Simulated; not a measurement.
# Cs2O (R-3m): bands and what follows from them, part 2 of 2

What do the bands of Cs2O (R-3m) imply? The runs give effective masses.

DFT PBEsol with spin–orbit coupling, plane waves, PAW. The steps go on from the part before.

### 3 Levels about the band edges

The input, input.yaml:

```yaml
crystal:
  lattice:
    - [2.0711872842, 1.1958005361, 6.6820179359]
    - [-2.0711872842, 1.1958005361, 6.6820179359]
    - [0.0, -2.3916010722, 6.6820179359]
  atoms:
    - { symbol: Cs, position: [0.2589267326, 0.2589267326, 0.2589267326] }
    - { symbol: Cs, position: [0.7410732674, 0.7410732674, 0.7410732674] }
    - { symbol: O, position: [0.0, 0.0, 0.0] }
basis:
  ecutwfc: 420
  ecutrho_ratio: 4
kpoints:
  mp_grid: { grid: [8, 8, 8] }
hamiltonian:
  xc: pbesol
scf:
  occupations: { method: gaussian, width: 0.05 }
output:
  forces: true
  stress: true
  eigenvalues: true
  populations: true
  eigenstates:
    kpoints:
      - [0.0, 0.0, -0.5]
      - [0.003955676, -0.003955676, -0.5]
      - [-0.003955676, 0.003955676, -0.5]
      - [0.002283811, 0.002283811, -0.504567622]
      - [-0.002283811, -0.002283811, -0.495432378]
      - [0.012761714, 0.012761714, -0.487238286]
      - [-0.012761714, -0.012761714, -0.512761714]
      - [0.004411984, -0.001182187, -0.503229796]
      - [-0.004411984, 0.001182187, -0.496770204]
      - [0.01182098, 0.006226809, -0.490976105]
      - [-0.01182098, -0.006226809, -0.509023895]
      - [0.010638793, 0.010638793, -0.494205902]
      - [-0.010638793, -0.010638793, -0.505794098]
      - [0.010970349, 0.006402727, -0.495269138]
      - [-0.010970349, -0.006402727, -0.504730862]
      - [0.0, 0.0, 0.0]
      - [0.003955676, -0.003955676, 0.0]
      - [-0.003955676, 0.003955676, 0.0]
      - [0.002283811, 0.002283811, -0.004567622]
      - [-0.002283811, -0.002283811, 0.004567622]
      - [0.012761714, 0.012761714, 0.012761714]
      - [-0.012761714, -0.012761714, -0.012761714]
      - [0.004411984, -0.001182187, -0.003229796]
      - [-0.004411984, 0.001182187, 0.003229796]
      - [0.01182098, 0.006226809, 0.009023895]
      - [-0.01182098, -0.006226809, -0.009023895]
      - [0.010638793, 0.010638793, 0.005794098]
      - [-0.010638793, -0.010638793, -0.005794098]
      - [0.010970349, 0.006402727, 0.004730862]
      - [-0.010970349, -0.006402727, -0.004730862]
    de_dk: true
    e_range: [-1.101761361669, 1.099030479369]
magnetization:
  noncollinear: true
  spin_orbit: true
```

The run is started by

```
> dft run input.yaml --threads 4 --pin off --max-ram 9216MiB --backend cpu --events-out ev --progress --plain --runs-dir out
```

The program printed:

```text
Warning: RAYON_NUM_THREADS=4 ignored (pool sized by the plan → 4); use --threads N
basis.fft_grid_basis auto: the FFT boxes are laid along the combinations [[1, 0, -1], [0, 1, -1], [0, 0, 1]] of the cell's own vectors, 4.142, 4.142 and 7.097 Å long. The dense box has 30×30×48 points. Along the cell's own vectors, as sized, it would have 48×48×48, 2.56 times as many. Of the 12 symmetry operations that the crystal satisfies within crystal.symmetry.tolerance (time reversal apart; of a slab, those that keep its plane) the dense box along the cell's own vectors carries 12, and the one as laid loses 8 of those. basis.fft_grid_basis: typed keeps the cell's own vectors: state it where this run's energies or levels are differenced outside the engine with another run's, or held beside a run that keeps those vectors.
Engine: dft, aarch64-unknown-linux-gnu
Pseudopotentials: kind: paw_fr
Pseudopotential: Cs, paw_fr, valence charge 9, recommended cutoff 420 eV (normal), Cs.paw#standard-fr
Pseudopotential: O, paw_fr, valence charge 6, recommended cutoff 420 eV (normal), O.paw#standard-fr
Functional definition: PBEsol
  exchange = pbesol_x
  correlation = pbesol_c
non-collinear run that drives no moment, with spin-orbit: no starting moment large enough to seed its density (crystal.atoms[].spin), no starting occupations that ask for one, no magnetisation constraint and no magnetic field, so the semilocal B_xc is pinned to zero
Crystal: 3 atoms, lattice volume = 99.297 Å³
Basis set: ecut = 420 eV, 1901 PW (Γ), FFT grids on a1−a3, a2−a3, a3, exchange–correlation on 60×60×96 points (8 copies of the dense FFT grid, shifted against one another)
Bands: 32, of which v1, the nominal top of the filled ones, is band 24 counted from 1 (23 counted from 0)
Symmetry: 12 space group operations + 12 with time reversal
Magnetic group: BNS 166.98 (UNI 1328), of the structure as read, at distance tolerance 4.6e-5 Å
k-points: 65 of 512
Projection manifold: j_resolved (fully-relativistic pseudo-atomic orbitals)
Non-local potential: Cs, projectors of the file, l = 0: 3, l = 1: 4, l = 2: 4, l = 3: 4
Non-local potential: O, projectors of the file, l = 0: 2, l = 1: 4, l = 2: 2
PAW form: soft (Blöchl's): semilocal exchange-correlation on the pseudo side does not see the compensation charge
PAW frozen core: Cs, regenerated for the run's functional, and the local potential with it (the file was generated under x = pbe(κ = 0.804, μ = 0.2195149727645171), c = pbe(β = 0.06672455060314922))
PAW frozen core: O, regenerated for the run's functional, and the local potential with it (the file was generated under x = pbe(κ = 0.804, μ = 0.2195149727645171), c = pbe(β = 0.06672455060314922))
PAW one-centre angular grid: Cs, 194 points (default); XC on 64 Gauss nodes
PAW one-centre angular grid: O, 110 points (default); XC on 64 Gauss nodes
Initial density: superposition of atomic densities (chi_scale 0.1, normalization cell, long waves kept (reshape's long-wave potential 0.13 eV rms))
Initial wavefunctions: pseudopotential atomic-orbital guess
Functional: x = pbesol(κ = 0.804, μ = 0.12345679012345678), c = pbesol(β = 0.046)
SCF iter   1: F=—  HF=-11743.176797 eV  |F-HF|=—  |Δ(HF+E_count)|=         —  Δρ=1.14e-1  dr2=1.57e1  dr2_m=0.00e0 (ungated)  ethr=3.10e-3  |M|=0.00e0 ∫|m|=0.00e0 μB  |m|>n=0.0e0 m-floor=0.0e0 τ_xc=0.0e0  β_m=0.30  ⟨swp⟩=10.6  Hψ=6775  notcnv=0  defer=4
preconditioner: auto → none  [insulator: Δε(μ)=0.085 eV  Ē_g=9.571 eV  σ=0.050 eV  W_gap=0.54  n_scr=16 (ndim 8)  ℏωp=16.7 eV  f_vac=0.000  D(μ)=0.99/eV (n_scr^D=2)  ε∞_Penn≈4.0]
SCF iter   2: F=—  HF=-11743.353152 eV  |F-HF|=—  |Δ(HF+E_count)|=   1.76e-1  Δρ=7.45e-2  dr2=8.63e0  dr2_m=0.00e0 (ungated)  ethr=3.10e-3  |M|=0.00e0 ∫|m|=0.00e0 μB  |m|>n=0.0e0 m-floor=0.0e0 τ_xc=0.0e0  β_m=0.24  ⟨swp⟩=3.8  Hψ=2644  notcnv=0  defer=176
SCF iter   3: F=—  HF=-11741.548450 eV  |F-HF|=—  |Δ(HF+E_count)|=    1.80e0  Δρ=1.81e-2  dr2=9.41e-1  dr2_m=0.00e0 (ungated)  ethr=3.10e-3  |M|=0.00e0 ∫|m|=0.00e0 μB  |m|>n=0.0e0 m-floor=0.0e0 τ_xc=0.0e0  β_m=0.24  ⟨swp⟩=3.1  Hψ=1995  notcnv=0  defer=186
SCF iter   4: F=—  HF=-11741.458603 eV  |F-HF|=—  |Δ(HF+E_count)|=   8.98e-2  Δρ=2.01e-2  dr2=4.83e-1  dr2_m=0.00e0 (ungated)  ethr=3.10e-3  |M|=0.00e0 ∫|m|=0.00e0 μB  |m|>n=0.0e0 m-floor=0.0e0 τ_xc=0.0e0  β_m=0.45  ⟨swp⟩=3.5  Hψ=2096  notcnv=0  defer=166
SCF iter   5: F=—  HF=-11741.593214 eV  |F-HF|=—  |Δ(HF+E_count)|=   1.35e-1  Δρ=2.51e-2  dr2=1.13e0  dr2_m=0.00e0 (ungated)  ethr=2.01e-3  |M|=0.00e0 ∫|m|=0.00e0 μB  |m|>n=0.0e0 m-floor=0.0e0 τ_xc=0.0e0  β_m=0.43  ⟨swp⟩=2.0  Hψ=1480  notcnv=0  defer=162  recentre
SCF iter   6: F=—  HF=-11741.508796 eV  |F-HF|=—  |Δ(HF+E_count)|=   8.44e-2  Δρ=1.58e-2  dr2=5.33e-1  dr2_m=0.00e0 (ungated)  ethr=2.01e-3  |M|=0.00e0 ∫|m|=0.00e0 μB  |m|>n=0.0e0 m-floor=0.0e0 τ_xc=0.0e0  β_m=0.66  ⟨swp⟩=1.2  Hψ=969  notcnv=0  defer=162
SCF iter   7: F=—  HF=-11741.425594 eV  |F-HF|=—  |Δ(HF+E_count)|=   8.32e-2  Δρ=4.80e-4  dr2=1.33e-4  dr2_m=0.00e0 (ungated)  ethr=2.01e-3  |M|=0.00e0 ∫|m|=0.00e0 μB  |m|>n=0.0e0 m-floor=0.0e0 τ_xc=0.0e0  β_m=0.73  ⟨swp⟩=2.0  Hψ=1597  notcnv=0  defer=168
SCF iter   8: F=—  HF=-11741.425713 eV  |F-HF|=—  |Δ(HF+E_count)|=   1.19e-4  Δρ=1.23e-4  dr2=3.10e-5  dr2_m=0.00e0 (ungated)  ethr=5.54e-7  |M|=0.00e0 ∫|m|=0.00e0 μB  |m|>n=0.0e0 m-floor=0.0e0 τ_xc=0.0e0  β_m=0.74  ⟨swp⟩=2.6  Hψ=1850  notcnv=0  defer=170
SCF iter   9: F=—  HF=-11741.425714 eV  |F-HF|=—  |Δ(HF+E_count)|=   1.46e-6  Δρ=6.02e-5  dr2=5.69e-6  dr2_m=0.00e0 (ungated)  ethr=1.29e-7  |M|=0.00e0 ∫|m|=0.00e0 μB  |m|>n=0.0e0 m-floor=0.0e0 τ_xc=0.0e0  β_m=0.83  ⟨swp⟩=2.4  Hψ=1340  notcnv=0  defer=170
SCF iter  10: F=—  HF=-11741.425715 eV  |F-HF|=—  |Δ(HF+E_count)|=   1.04e-6  Δρ=2.10e-5  dr2=9.16e-7  dr2_m=0.00e0 (ungated)  ethr=2.37e-8  |M|=0.00e0 ∫|m|=0.00e0 μB  |m|>n=0.0e0 m-floor=0.0e0 τ_xc=0.0e0  β_m=0.79  ⟨swp⟩=2.0  Hψ=1144  notcnv=0  defer=170
SCF iter  11: F=—  HF=-11741.425729 eV  |F-HF|=—  |Δ(HF+E_count)|=   1.36e-5  Δρ=6.68e-6  dr2=1.08e-7  dr2_m=0.00e0 (ungated)  ethr=3.82e-9  |M|=0.00e0 ∫|m|=0.00e0 μB  |m|>n=0.0e0 m-floor=0.0e0 τ_xc=0.0e0  β_m=0.89  ⟨swp⟩=2.0  Hψ=1196  notcnv=0  defer=170
SCF iter  12: F=—  HF=-11741.425729 eV  |F-HF|=—  |Δ(HF+E_count)|=   1.02e-8  Δρ=8.26e-7  dr2=6.81e-10  dr2_m=0.00e0 (ungated)  ethr=4.49e-10  |M|=0.00e0 ∫|m|=0.00e0 μB  |m|>n=0.0e0 m-floor=0.0e0 τ_xc=0.0e0  β_m=0.75  ⟨swp⟩=2.4  Hψ=1709  notcnv=0  defer=170
SCF iter  13: F=—  HF=-11741.425729 eV  |F-HF|=—  |Δ(HF+E_count)|=  1.09e-10  Δρ=1.24e-7  dr2=1.37e-11  dr2_m=0.00e0 (ungated)  ethr=2.84e-12  |M|=0.00e0 ∫|m|=0.00e0 μB  |m|>n=0.0e0 m-floor=0.0e0 τ_xc=0.0e0  β_m=0.87  ⟨swp⟩=2.3  Hψ=1511  notcnv=0  defer=170
SCF iter  14: F=-11741.425729 eV  HF=-11741.425729 eV  |F-HF|=1.82e-12  |Δ(HF+E_count)|=  5.46e-12  Δρ=2.05e-8  dr2=2.40e-13  dr2_m=0.00e0 (ungated)  ethr=1.00e-12  |M|=0.00e0 ∫|m|=0.00e0 μB  |m|>n=0.0e0 m-floor=0.0e0 τ_xc=0.0e0  ⟨swp⟩=12.7  Hψ=5280  notcnv=0
SCF 1 converged in 14 iterations: F = -11741.425729 eV  dr2 = 2.40e-13
NSCF: frozen V_eff on 30 k-points
SCF converged after 14 iterations
Magnetization: |M| = 0.0000 μB,  M = (+0.0000, +0.0000, +0.0000) μB
Absolute magnetization: 0.0000 μB (∫|m|)
  site 0: m = (+0.0000, +0.0000, +0.0000) μB, |m| = 0.0000 μB  (R = 1.16 Å)
  site 1: m = (+0.0000, +0.0000, +0.0000) μB, |m| = 0.0000 μB  (R = 1.16 Å)
  site 2: m = (+0.0000, +0.0000, +0.0000) μB, |m| = 0.0000 μB  (R = 1.16 Å)
Free energy (F): -11741.425729 eV
Harris-Foulkes:  -11741.425729 eV  (|F-HF|=1.82e-12)
Internal energy: -11741.425729 eV  (E = F + TS)
E sigma→0 (E₀):  -11741.425729 eV
Fermi energy:    6.588679 eV
--- Per-component energies (eV) ---
  E_band       = -68.477669
  E_kinetic    = 461.540021
  E_local      = -1018.303358  (includes V_loc(G=0)·N_el)
  E_nonlocal   = 110.955796
  E_hartree    = 402.651441
  E_xc         = -420.729317
  E_vxc        = -349.207707  (∫ρ·V_xc dr)
  E_paw        = -10126.823126  (= ΣΔE_a)
  E_vpaw       = -78.767677  (= ΣTr[D̂ρ^β])
  E_aug_tail   = 0.002368  (compensation charges beyond the density's cutoff)
  E_ewald      = -1151.044603
  E_core_change = 0.325049  (= ΣΔE_core)
  E_smearing   = -0.000000  (= −TS)
  E_closure    = 0.000000  (closes the sum)
  Σ components = -11741.425729   (vs F -11741.425729, Δ=0.00e0)
--- Forces (eV/Å), atoms counted from 1 ---
  atom   1  Cs     0.00000000    -0.00000000     0.00894154
  atom   2  Cs     0.00000000     0.00000000    -0.00894154
  atom   3  O      0.00000000     0.00000000     0.00000000
  max |Σ_I F_I| component: 4.52e-20 eV/Å
--- Stress (GPa, compression-positive) ---
       -0.177990       0.000000       0.000000
        0.000000      -0.177990       0.000000
        0.000000       0.000000       0.116926
  P = ⅓ Tr σ = -0.0797 GPa (-0.797 kbar)
--- Band table (eV; the first three rows and the last of 65) ---
  k-point 0: bands = ["-15.3959", "-15.3959", "-15.0595", "-15.0595", "-8.5654", "-8.5654", "-3.1845", "-3.1845", "-2.6049", "-2.6049", "-1.6813", "-1.6813", "-1.0584", "-1.0584", "-0.8694", "-0.8694", "-0.8564", "-0.8564", "5.1201", "5.1201", "5.4281", "5.4281", "5.4732", "5.4732", "7.0877", "7.0877", "9.7676", "9.7676", "11.2011", "11.2011", "11.2270", "11.2270"]
  k-point 1: bands = ["-15.3597", "-15.3597", "-15.0487", "-15.0487", "-8.5878", "-8.5878", "-3.2315", "-3.2315", "-2.6506", "-2.6506", "-1.7778", "-1.7778", "-1.2030", "-1.2030", "-0.9544", "-0.9544", "-0.8909", "-0.8909", "5.2679", "5.2679", "5.4132", "5.4132", "5.5163", "5.5163", "7.5369", "7.5369", "9.7987", "9.7987", "10.7635", "10.7635", "11.3293", "11.3293"]
  k-point 2: bands = ["-15.2657", "-15.2657", "-15.0268", "-15.0268", "-8.6490", "-8.6490", "-3.3299", "-3.3299", "-2.7920", "-2.7920", "-1.9727", "-1.9727", "-1.4455", "-1.4455", "-1.1862", "-1.1862", "-1.0085", "-1.0085", "5.3622", "5.3622", "5.6465", "5.6465", "5.7359", "5.7359", "8.1907", "8.1907", "9.8823", "9.8823", "10.2794", "10.2794", "10.7688", "10.7688"]
  k-point 64: bands = ["-15.3387", "-15.3387", "-15.1239", "-15.1239", "-8.5505", "-8.5505", "-2.8927", "-2.8927", "-2.8576", "-2.8576", "-1.3565", "-1.3565", "-1.3390", "-1.3390", "-1.0005", "-1.0005", "-0.9316", "-0.9316", "5.0654", "5.0654", "5.4365", "5.4365", "5.4850", "5.4850", "8.3040", "8.3040", "9.1340", "9.1340", "10.4357", "10.4357", "11.5021", "11.5021"]
--- Löwdin populations: 3 sites ---
  site symbol       q [e]
     0     Cs      8.1362
     1     Cs      8.1362
     2      O      7.2785
  spilling = 0.018716 (of n_electrons = 24.000000)
```

Run time: 20 s. Hardware: 4 threads of Arm Neoverse V1, shared host; peak memory 0.81 GiB.

In short: volume 33.099 Å³/atom, pressure -0.08 GPa, mesh gap 1.00 eV.

### 4 Masses at the band edges

Effective masses from the curvatures, in electron masses (holes for the valence edge):

```csv
edge,band from the edge,degeneracy,x,y,z,[110],[111]
valence,1,2,2.63,1.71,1.51,2.07,2.17
valence,2,2,2.63,1.71,1.51,2.07,2.17
valence,3,2,5.08,3.83,4.40,4.36,4.01
conduction,1,2,0.33,0.33,0.40,0.33,0.35
conduction,2,2,0.33,0.33,0.40,0.33,0.35
```

The edges lie at k = (0.00, 0.00, -0.50) and (0.00, 0.00, 0.00).

### 5 Summary of results

What follows sums up all 2 parts.

```
                          quantity                value
                               gap  1.00 eV on the path
   mass at the valence edge, x y z       2.63 1.71 1.51
mass at the conduction edge, x y z       0.33 0.33 0.40
```

In words: The gap on the path is indirect, 1.00 eV, with the valence top at L and the conduction bottom at Γ. It is the Kohn-Sham gap of a semilocal functional; such gaps usually fall short of measured ones. Electrons are lighter than the top holes: the harmonic means over x, y and z are 0.35 and 1.84. No dispersion term is included, so distances between weakly bound layers or units are the least certain numbers.
